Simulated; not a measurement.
# ZrRh: single point with PBE

The system is ZrRh.

```xyz
2
Lattice="3.2827 0.0000 0.0000 0.0000 3.2827 0.0000 0.0000 0.0000 3.2827" Properties=species:S:1:pos:R:3 pbc="T T T"
Rh    0.0400    0.0144   -0.0040
Zr    1.6606    1.6274    1.6434
```

The cell comes from a database or a generator and needn't be the stable form of this composition.

The cell isn't the ideal one: atoms moved at random, drawn with an rms of 0.05 Å.

```
Program             : unnamed code
Task                : single point
Functional          : PBE
Potentials or basis : built-in PAW
Cutoff              : 420 eV (not typed: the program's choice for these potentials)
k mesh              : 8 × 8 × 8
Occupations         : fermi-dirac, width 0.05 eV
Spin                : no spin polarisation
```

```json
{
 "Pressure": "1.7 GPa",
 "Largest force": "0.162 eV/Å",
 "Band gap on the k mesh": "none (metal or under the smearing width)"
}
```

Forces on the atoms (eV/Å):
```
Rh  -0.095 -0.129  0.027
Zr   0.095  0.129 -0.027
```

Levels at points of the mesh, in eV from the Fermi level:
| k point | band 11 | band 12 | band 13 | band 14 | band 15 | band 16 | band 17 | band 18 |
| --- | --- | --- | --- | --- | --- | --- | --- | --- |
| (0.00, 0.00, 0.00) | -4.97 | -2.35 | -2.34 | -2.34 | 1.05 | 1.06 | 4.14 | 4.14 |
| (0.00, 0.00, -0.50) | -3.53 | -2.45 | -2.44 | -1.82 | -1.22 | 0.19 | 0.79 | 0.80 |
| (0.00, -0.50, 0.00) | -3.53 | -2.44 | -2.44 | -1.82 | -1.22 | 0.18 | 0.79 | 0.79 |
| (0.00, -0.50, -0.50) | -3.55 | -3.55 | -1.02 | -0.28 | 1.15 | 1.16 | 1.71 | 4.00 |
| (-0.50, 0.00, 0.00) | -3.53 | -2.45 | -2.44 | -1.82 | -1.22 | 0.18 | 0.79 | 0.79 |
| (-0.50, 0.00, -0.50) | -3.55 | -3.55 | -1.02 | -0.28 | 1.15 | 1.16 | 1.70 | 4.00 |
| (-0.50, -0.50, 0.00) | -3.56 | -3.55 | -1.02 | -0.28 | 1.14 | 1.16 | 1.72 | 4.01 |
| (-0.50, -0.50, -0.50) | -3.27 | -2.19 | -2.19 | -2.19 | -0.96 | -0.96 | 4.73 | 4.73 |

Run time: 5 s on 2 threads of Arm Neoverse V2, on a shared host, peak memory 0.46 GiB.
